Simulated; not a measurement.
**Cu2O with sulfur replacing O: gradients before and after relaxing the atoms**

Start: a supercell of Cu2O (cuprite type, Pn-3m) built from a COD entry (the entry's cell lengths or inner coordinates differ somewhat from later room-temperature determinations), with all atoms left at the host's positions.

Space group I-43m (No. 217); a = 8.5200 Å.

```
site  Wyckoff  site symmetry       x       y       z
 Cu1       8c            .3m  0.1250  0.1250  0.1250
 Cu2      24g            ..m  0.1250  0.1250  0.6250
   S       2a           -43m  0.0000  0.0000  0.0000
 O18       6b          -42.m  0.0000  0.0000  0.5000
 O21       8c            .3m  0.2500  0.2500  0.2500
```

One atom of each set is listed; the run and its k-mesh use a cell of 24 atoms with edges of 7.38, 7.38, 7.38 Å.

Computed with an electronic-structure code: DFT, PBE, plane waves and PAW, scalar-relativistic, 420 eV cutoff, Γ-centred 3×3×3 k-points, Fermi–Dirac smearing 0.01 eV.

The largest force at the start is 5.6 eV/Å. Relaxing the ions at fixed cell moves them by 0.230 Å at most (atom 1, Cu) and 0.136 Å rms. End positions:

Cu1 (0.1406, 0.1406, 0.1406)
Cu2 (0.1202, 0.1202, 0.6281)
S (0.0000, 0.0000, 0.0000)
O18 (0.0000, 0.0000, 0.5000)
O21 (0.2644, 0.2644, 0.2644)

```csv
site,moved (Å),first shell before,first shell after,V_zz before (10²¹ V/m²),η before
Cu1,0.230,"1 S at 1.84 Å, 1 O at 1.84 Å, angle 180°","1 O at 1.83 Å, 1 S at 2.07 Å, angle 180°",-10.40,0.00
Cu2,0.064,"2 O at 1.84 Å, angle 180°","2 O at 1.81 Å, angle 177°",-5.72,0.13
S,0.000,4 Cu at 1.84 Å,4 Cu at 2.07 Å,0.00,–
O18,0.000,4 Cu at 1.84 Å,4 Cu at 1.81 Å,-0.36,0.00
O21,0.213,4 Cu at 1.84 Å,4 Cu at 1.81–1.83 Å,-1.40,0.00
```

Task: What are V_zz and η after the relaxation?

Result: 

```
site  V_zz after  η after  change of V_zz
 Cu1       -7.73     0.00           +2.67
 Cu2       -6.41     0.15           -0.69
   S        0.00        –            0.00
 O18        0.21     0.00           +0.57
 O21       -1.78     0.00           -0.38
```

The largest change of V_zz is on Cu1, from -10.40 to -7.73. In per cent, |V_zz| changes by -26 to +12 on Cu, +27 on O (all sites that start above 0.5). V_zz changes sign on O18 (same axis).

The defect repeats with the cell of 24 atoms, so it feels its images: sites between two images don't show the values beside a lone defect, and zeros or small values of η there can come from the images' arrangement. Cu carries a gradient in the pure host already, so the values there aren't the defect's effect alone. Semilocal functionals underestimate gradients at Cu(I) with two or three neighbours, in Cu₂O by a fifth to nearly a half.
Before: With a gap of 0.7 eV on this mesh, small gradients can still move by 0.1 × 10²¹ V/m² or more as the k-mesh gets denser. The cell keeps the host's lattice, where the PBE pressure is 12 GPa. The neighbours have not yet relaxed around the defect (largest force 5.6 eV/Å), so the values at and beside it are those of a strained start, not of the defect in a real crystal.
After: The relaxation keeps the site symmetry -43m of the start, so the impurity can't leave its site; a start off the site could end lower. With a gap of 0.8 eV on this mesh, small gradients can still move by 0.1 × 10²¹ V/m² or more as the k-mesh gets denser. The cell keeps the host's lattice, where the PBE pressure is 10 GPa.

Cost: of two timed runs behind this (inputs of 24 atoms), the shorter needed 69 s of wall time and the longer 3.7 min, on one thread of Arm Neoverse V1. Launch command: `dft run input.yaml --threads 1 --pin off --max-ram 3072MiB --backend cpu --events-out ev --progress --plain --runs-dir out`. The machines were shared, so the times are rough. The program was a development build.
